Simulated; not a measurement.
Geometry optimisation: input, command and trajectory.

```yaml
crystal:
  lattice:
    - [2.6693298905, 1.5411383308, 4.9624200206]
    - [-2.6693298905, 1.5411383308, 4.9624200206]
    - [0.0, -3.0822766617, 4.9624200206]
  atoms:
    - { symbol: Li, position: [0.3567566108, 0.3567566108, 0.3567566108] }
    - { symbol: Li, position: [0.6432433892, 0.6432433892, 0.6432433892] }
    - { symbol: Nb, position: [0.1449875112, 0.1449875112, 0.1449875112] }
    - { symbol: Nb, position: [0.8550124888, 0.8550124888, 0.8550124888] }
    - { symbol: O, position: [0.562279695, 0.9578712393, 0.2070848751] }
    - { symbol: O, position: [0.2070848751, 0.562279695, 0.9578712393] }
    - { symbol: O, position: [0.9578712393, 0.2070848751, 0.562279695] }
    - { symbol: O, position: [0.437720305, 0.0421287607, 0.7929151249] }
    - { symbol: O, position: [0.7929151249, 0.437720305, 0.0421287607] }
    - { symbol: O, position: [0.0421287607, 0.7929151249, 0.437720305] }
basis:
  ecutwfc: 500
kpoints:
  mp_grid: { grid: [6, 6, 6] }
hamiltonian:
  xc: r2scan
scf:
  occupations: { method: gaussian, width: 0.02 }
output:
  forces: true
  stress: true
  eigenvalues: true
relax:
  adjacent_minimum: "off"
  f_tol: 0.01
  max_steps: 30
  cell: { stress_tol: 0.1, fix: [volume] }
```

```bash
dft run input.yaml --threads 2 --pin off --max-ram 5120MiB --backend cpu --events-out ev --progress --plain --runs-dir out
```

These are results of DFT r2SCAN, scalar-relativistic, plane waves, PAW, not measurements.

The volume is held at 1.1 times that of the relaxed cell.

Of 7 frames 6 are shown, positions in Å and forces in eV/Å; the SCF threshold varies from step to step. Steps run on the plane waves of an earlier cell, with a Pulay correction in the pressure. The basis is chosen afresh for the last frame, the zero of the energies, and at times for earlier ones too; energy and pressure step there, also at an unchanged geometry.

```xyz
10
Lattice="2.6693 1.5411 4.9624 -2.6693 1.5411 4.9624 0.0000 -3.0823 4.9624" Properties=species:S:1:pos:R:3:forces:R:3 pbc="T T T" step=1 free_energy_over_end_meV_per_atom=5.77 pressure_GPa=-10.21
Li    0.0000    0.0000    5.3111    0.0000    0.0000    0.0021
Li    0.0000    0.0000    9.5761    0.0000    0.0000   -0.0021
Nb    0.0000    0.0000    2.1585    0.0000    0.0000   -0.2009
Nb    0.0000    0.0000   12.7288    0.0000    0.0000    0.2009
O    -1.0560    1.7045    8.5713    0.1291    0.4462   -0.4508
O    -0.9481   -1.7667    8.5713   -0.4510   -0.1112   -0.4508
O     2.0041    0.0623    8.5713    0.3218   -0.3349   -0.4508
O     1.0560   -1.7045    6.3160   -0.1291   -0.4462    0.4508
O     0.9481    1.7667    6.3160    0.4510    0.1112    0.4508
O    -2.0041   -0.0623    6.3160   -0.3218    0.3349    0.4508
10
Lattice="2.6520 1.5311 5.0276 -2.6520 1.5311 5.0276 0.0000 -3.0622 5.0276" Properties=species:S:1:pos:R:3:forces:R:3 pbc="T T T" step=2 free_energy_over_end_meV_per_atom=0.19 pressure_GPa=-6.07
Li    0.0000    0.0000    5.3753    0.0000    0.0000    0.0228
Li    0.0000    0.0000    9.7075    0.0000    0.0000   -0.0228
Nb    0.0000    0.0000    2.2003    0.0000    0.0000   -0.0330
Nb    0.0000    0.0000   12.8824    0.0000    0.0000    0.0330
O    -1.0507    1.7050    8.6574    0.0177    0.0378    0.0253
O    -0.9512   -1.7625    8.6574   -0.0416   -0.0035    0.0253
O     2.0019    0.0575    8.6574    0.0238   -0.0342    0.0253
O     1.0507   -1.7050    6.4254   -0.0177   -0.0378   -0.0253
O     0.9512    1.7625    6.4254    0.0416    0.0035   -0.0253
O    -2.0019   -0.0575    6.4254   -0.0238    0.0342   -0.0253
10
Lattice="2.6586 1.5350 5.0025 -2.6586 1.5350 5.0025 0.0000 -3.0699 5.0025" Properties=species:S:1:pos:R:3:forces:R:3 pbc="T T T" step=3 free_energy_over_end_meV_per_atom=0.05 pressure_GPa=-6.15
Li    0.0000    0.0000    5.3603    0.0000    0.0000   -0.0001
Li    0.0000    0.0000    9.6472    0.0000    0.0000    0.0001
Nb    0.0000    0.0000    2.1904    0.0000    0.0000   -0.0310
Nb    0.0000    0.0000   12.8171    0.0000    0.0000    0.0310
O    -1.0543    1.7183    8.6204   -0.0010   -0.0124    0.0146
O    -0.9609   -1.7722    8.6204    0.0113    0.0054    0.0146
O     2.0153    0.0539    8.6204   -0.0103    0.0071    0.0146
O     1.0543   -1.7183    6.3871    0.0010    0.0124   -0.0146
O     0.9609    1.7722    6.3871   -0.0113   -0.0054   -0.0146
O    -2.0153   -0.0539    6.3871    0.0103   -0.0071   -0.0146
10
Lattice="2.6561 1.5335 5.0120 -2.6561 1.5335 5.0120 0.0000 -3.0670 5.0120" Properties=species:S:1:pos:R:3:forces:R:3 pbc="T T T" step=4 free_energy_over_end_meV_per_atom=0.01 pressure_GPa=-6.19
Li    0.0000    0.0000    5.3688    0.0000    0.0000   -0.0008
Li    0.0000    0.0000    9.6671    0.0000    0.0000    0.0008
Nb    0.0000    0.0000    2.1932    0.0000    0.0000   -0.0259
Nb    0.0000    0.0000   12.8426    0.0000    0.0000    0.0259
O    -1.0539    1.7149    8.6365    0.0112    0.0063   -0.0073
O    -0.9581   -1.7702    8.6365   -0.0111    0.0066   -0.0073
O     2.0121    0.0553    8.6365   -0.0002   -0.0129   -0.0073
O     1.0539   -1.7149    6.3994   -0.0112   -0.0063    0.0073
O     0.9581    1.7702    6.3994    0.0111   -0.0066    0.0073
O    -2.0121   -0.0553    6.3994    0.0002    0.0129    0.0073
10
Lattice="2.6562 1.5335 5.0118 -2.6562 1.5335 5.0118 0.0000 -3.0671 5.0118" Properties=species:S:1:pos:R:3:forces:R:3 pbc="T T T" step=5 free_energy_over_end_meV_per_atom=0.01 pressure_GPa=-6.17
Li    0.0000    0.0000    5.3680    0.0000    0.0000    0.0012
Li    0.0000    0.0000    9.6673    0.0000    0.0000   -0.0012
Nb    0.0000    0.0000    2.1927    0.0000    0.0000   -0.0188
Nb    0.0000    0.0000   12.8426    0.0000    0.0000    0.0188
O    -1.0535    1.7146    8.6357    0.0070    0.0037   -0.0003
O    -0.9581   -1.7697    8.6357   -0.0067    0.0042   -0.0003
O     2.0116    0.0551    8.6357   -0.0003   -0.0079   -0.0003
O     1.0535   -1.7146    6.3996   -0.0070   -0.0037    0.0003
O     0.9581    1.7697    6.3996    0.0067   -0.0042    0.0003
O    -2.0116   -0.0551    6.3996    0.0003    0.0079    0.0003
10
Lattice="2.6562 1.5336 5.0114 -2.6562 1.5336 5.0114 0.0000 -3.0672 5.0114" Properties=species:S:1:pos:R:3:forces:R:3 pbc="T T T" step=7 free_energy_over_end_meV_per_atom=0.00 pressure_GPa=-6.16
Li    0.0000    0.0000    5.3675    0.0000    0.0000    0.0019
Li    0.0000    0.0000    9.6668    0.0000    0.0000   -0.0019
Nb    0.0000    0.0000    2.1916    0.0000    0.0000   -0.0064
Nb    0.0000    0.0000   12.8427    0.0000    0.0000    0.0064
O    -1.0531    1.7144    8.6352    0.0014    0.0006    0.0022
O    -0.9582   -1.7692    8.6352   -0.0012    0.0009    0.0022
O     2.0113    0.0548    8.6352   -0.0001   -0.0015    0.0022
O     1.0531   -1.7144    6.3992   -0.0014   -0.0006   -0.0022
O     0.9582    1.7692    6.3992    0.0012   -0.0009   -0.0022
O    -2.0113   -0.0548    6.3992    0.0001    0.0015   -0.0022
```

It took 96 s on 2 threads of Intel(R) Xeon(R) Platinum 8488C (Sapphire Rapids), on a shared host, peak memory 0.97 GiB.